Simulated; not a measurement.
Input and command of a calculation (plane waves; scalar-relativistic PAW potentials unless the input names others):

```yaml
crystal:
  lattice:
    - [4.9487460305, 0.0, 0.0]
    - [0.0, 4.9487460305, 0.0]
    - [0.0, 0.0, 4.9487460305]
  atoms:
    - { symbol: Zn, position: [0.5, 0.5, 0.0] }
    - { symbol: Zn, position: [0.5, 0.0, 0.5] }
    - { symbol: Zn, position: [0.0, 0.5, 0.5] }
    - { symbol: Zn, position: [0.0, 0.0, 0.0] }
    - { symbol: O, position: [0.0871514321, 0.9128485679, 0.4128485679] }
    - { symbol: O, position: [0.9128485679, 0.4128485679, 0.0871514321] }
    - { symbol: O, position: [0.4128485679, 0.0871514321, 0.9128485679] }
    - { symbol: O, position: [0.5871514321, 0.5871514321, 0.5871514321] }
    - { symbol: O, position: [0.9128485679, 0.0871514321, 0.5871514321] }
    - { symbol: O, position: [0.0871514321, 0.5871514321, 0.9128485679] }
    - { symbol: O, position: [0.5871514321, 0.9128485679, 0.0871514321] }
    - { symbol: O, position: [0.4128485679, 0.4128485679, 0.4128485679] }
basis:
  ecutwfc: 420
  ecutrho_ratio: 2
kpoints:
  mp_grid: { grid: [6, 6, 6] }
hamiltonian:
  xc: pbe
scf:
  occupations: { method: gaussian, width: 0.02 }
  max_iter: 50
output:
  forces: true
  eigenvalues: true
  stress: true
```

```bash
dft run input.yaml --threads 2 --pin off --max-ram 5120MiB --backend cpu --events-out ev --progress --plain --runs-dir out
```

Abridged log:
```
Basis set: ecut = 420 eV, 2373 PW (Γ), exchange–correlation on 60×60×60 points (8 copies of the dense FFT grid, shifted against one another)
Bands: 60, of which v1, the nominal top of the filled ones, is band 48 counted from 1 (47 counted from 0)
Symmetry: 24 space group operations
k-points: 24 of 216
SCF iter   1: F=—  HF=-17804.517659 eV  |F-HF|=—  |Δ(HF+E_count)|=         —  Δρ=3.67e-3  dr2=1.12e-2  ethr=1.77e-3  ⟨swp⟩=6.7  Hψ=5532  notcnv=0  defer=10
SCF iter   2: F=—  HF=-17804.518511 eV  |F-HF|=—  |Δ(HF+E_count)|=   8.52e-4  Δρ=1.22e-3  dr2=9.12e-4  ethr=1.17e-5  ⟨swp⟩=2.0  Hψ=2760  notcnv=0  defer=147
SCF iter   3: F=—  HF=-17804.518752 eV  |F-HF|=—  |Δ(HF+E_count)|=   2.41e-4  Δρ=9.13e-4  dr2=6.87e-4  ethr=9.50e-7  ⟨swp⟩=2.0  Hψ=2200  notcnv=0  defer=51
automatic band count: iteration 3 solves 56 bands in place of 60: the levels show a gap, and the empty bands left out lie too high to hold charge; the band table lists the bands solved (type scf.n_extra_bands for more)
SCF iter   4: F=—  HF=-17804.518835 eV  |F-HF|=—  |Δ(HF+E_count)|=   8.28e-5  Δρ=1.64e-4  dr2=2.02e-5  ethr=7.15e-7  ⟨swp⟩=2.0  Hψ=2193  notcnv=0  defer=51
SCF iter   5: F=—  HF=-17804.518633 eV  |F-HF|=—  |Δ(HF+E_count)|=   2.01e-4  Δρ=6.95e-5  dr2=3.22e-6  ethr=2.10e-8  ⟨swp⟩=2.0  Hψ=2277  notcnv=0  defer=51
SCF iter   6: F=-17804.518638 eV  HF=-17804.518637 eV  |F-HF|=1.52e-7  |Δ(HF+E_count)|=   4.30e-6  Δρ=1.18e-5  dr2=9.92e-8  ethr=1.04e-10  ⟨swp⟩=4.8  Hψ=6251  notcnv=0
SCF 1 converged in 6 iterations: F = -17804.518638 eV  dr2 = 9.92e-8
SCF converged after 6 iterations
Free energy (F): -17804.518638 eV
Harris-Foulkes:  -17804.518637 eV  (|F-HF|=1.52e-7)
Internal energy: -17804.518638 eV  (E = F + TS)
E sigma→0 (E₀):  -17804.518638 eV
Fermi energy:    9.335919 eV
--- Forces (eV/Å), atoms counted from 1 ---
  atom   1  Zn     0.00000000     0.00000000     0.00000000
  atom   2  Zn     0.00000000     0.00000000     0.00000000
  atom   3  Zn     0.00000000     0.00000000     0.00000000
  atom   4  Zn     0.00000000     0.00000000     0.00000000
  atom   5  O     -0.00426086     0.00426086     0.00426086
  atom   6  O      0.00426086     0.00426086    -0.00426086
  atom   7  O      0.00426086    -0.00426086     0.00426086
  atom   8  O     -0.00426086    -0.00426086    -0.00426086
  atom   9  O      0.00426086    -0.00426086    -0.00426086
  atom  10  O     -0.00426086    -0.00426086     0.00426086
  atom  11  O     -0.00426086     0.00426086    -0.00426086
  atom  12  O      0.00426086     0.00426086     0.00426086
--- Stress (GPa, compression-positive) ---
        1.118979       0.000000       0.000000
        0.000000       1.118979       0.000000
        0.000000       0.000000       1.118979
  P = ⅓ Tr σ = 1.1190 GPa (11.190 kbar)
```

What should be changed?

The fault is a density cutoff too low for products of the waves, which reach up to 4 times the waves' cutoff (basis.ecutrho_ratio: not typed → 2, the first being the value of the sound run). Setting it back cures it. The log, from which this was withheld above, says: «Warning: basis.ecutrho_ratio = 2 (ecutrho = 840 eV) is below the records' recommended 1680 eV» «settings of this run that can trade accuracy for cost: basis.ecutrho_ratio < 4. Do not mix this run's numbers with those of runs without the same settings; the input reference describes each key» The run converged all the same, with an energy at zero smearing 7.83 meV/atom below the reference's, pressure 1.12 GPa, largest force 0.007 eV/Å, gap on the mesh 2.21 eV, so convergence alone doesn't show that an input is right. A reference run on usual settings, whose relaxation ended at this geometry, converged, and the end of its own relaxation has pressure 0.00 GPa, largest force 0.002 eV/Å, gap on the mesh 2.21 eV.

The run took 9.7 s on 2 threads of Intel(R) Xeon(R) Platinum 8259CL CPU @ 2.50GHz (Skylake/Cascade Lake), with other jobs on the host, peak memory 0.55 GiB.